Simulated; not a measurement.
**BeSe (F-43m) on a mismatched substrate**

```yaml
crystal:
  lattice:
    - [2.58099, 2.58099, 0.00000]
    - [-2.58099, 2.58099, 0.00000]
    - [0.00000, 2.58099, 2.58099]
  atoms:
    - { symbol: Be, position: [0.00000, 0.00000, 0.00000] }
    - { symbol: Se, position: [0.75000, 0.25000, 0.50000] }
```

This cell was relaxed by PAW under r²SCAN. A film on a (001) substrate is mimicked by stretching x and y by ε∥; the length along z and the atoms then relax by PAW (default files of the program, cutoff 500 eV, stress met within about 0.05 GPa). Stress and levels come from r²SCAN, PAW on the program's default frozen-core files (fitted under PBE), scalar-relativistic; k mesh 8×8×8, fixed occupations, cutoff 500 eV. Conduction levels are in eV over the valence top, at fixed fractional wave vectors.

```
ε∥ (%)  ε⊥ (%)  σ∥ (GPa, tension positive)  X ⊥ z  X ∥ z  L (oblique)      Γ  2nd valence level at Γ     3rd
  -2.0   1.501                       -3.18  2.916  3.182        4.863  5.162                   0.000  -0.213
  -1.0       ?                           ?      ?      ?            ?      ?                       ?       ?
  -0.5   0.384                       -0.75  3.074  3.138        4.907  5.069                   0.000  -0.050
   0.0   0.000                        0.00  3.125  3.125        4.904  5.037                   0.000   0.000
   0.5  -0.381                        0.72  3.126  3.064        4.846  4.956                  -0.048  -0.048
   1.0  -0.770                        1.41  3.129  3.006        4.784  4.877                  -0.094  -0.094
   2.0  -1.560                        2.72  3.138  2.898        4.649  4.723                  -0.180  -0.180
```

The last two columns are counted from the highest valence level at Γ.

Problem. How does the film contract along z, and how stiff is it in the plane?

Solution. Quadratic fits through the 6 rows shown have slopes dε⊥/dε∥ = -0.765 and dσ∥/dε∥ = 147.6 GPa at zero strain. Elasticity asks −2C12/C11 = -0.775 and C11 + C12 − 2C12²/C11 = 146.5 GPa, from PAW constants C11 = 134.8, C12 = 52.2 GPa. At the level of the σ∥ column the films keep up to 0.03 GPa along z against the unstrained cell; this and the cubic term, which a quadratic fit over ±2 % leaves out, limit the agreement.

Problem. Which shear deformation potential b does the valence splitting give?

Solution. Without spin-orbit coupling the single level moves against the pair by 3b(ε⊥ − ε∥): -0.0502 eV at ε⊥ − ε∥ = 0.00884 and 0.0478 eV at -0.00881, so b = -1.85 eV.

Problem. And the uniaxial potential of the lowest valleys?

Solution. The valley along z moves against those in the plane by Ξu(ε⊥ − ε∥): from 0.0642 to -0.0622 eV between the two smallest strains, so Ξu = 7.16 eV.

Problem. Fill the row at ε∥ = -1.0 %.

Solution. The fits give ε⊥ = 0.760 % and σ∥ = -1.54 GPa. Computed: ε⊥ (%) = 0.760, σ∥ (GPa, tension positive) = -1.53, X ⊥ z = 3.022, X ∥ z = 3.152, L (oblique) = 4.901, Γ = 5.100, 2nd valence level at Γ = 0.000, 3rd = -0.102. The levels have a kink at zero strain, where another valence state takes the top, so one parabola doesn't fit them.

Problem. How fast does the least gap among these points move on each side of zero strain?

Solution. dE_g/dε∥ is 102 meV per % on the compressed side and -121 on the stretched side, so the gap falls either way. The lowest conduction level lies at X ⊥ z under the strongest compression and at X ∥ z under the strongest tension.

Limits of these numbers: frozen-core PAW files fitted under PBE, their cores solved anew for the functional of the run; no spin-orbit coupling on heavy atoms; semilocal gaps are low, and the spacing of valleys can be off by tenths of an eV; levels are read at fixed fractional k, so an edge that moves off these points is missed; with spin-orbit coupling the valence top splits by 2|b| and not 3|b| times the shear while that is small against the spin-orbit gap, so the gap's slopes differ from these.

Run times: 15 timed runs behind this (inputs of 2 atoms) needed 3.6 to 43 s of wall time each (median 10 s), on one thread of Intel Xeon Platinum 8488C (Sapphire Rapids). Among them: r2SCAN relaxation (7 runs), 10 to 20 s each; r2SCAN elastic-constant run, 43 s. Launch command: `dft run input.yaml --threads 1 --pin off --max-ram 3072MiB --backend cpu --events-out ev --progress --plain --runs-dir out`. This isn't a like-for-like benchmark. The hosts were shared, so the times are rough. The program was a development build.
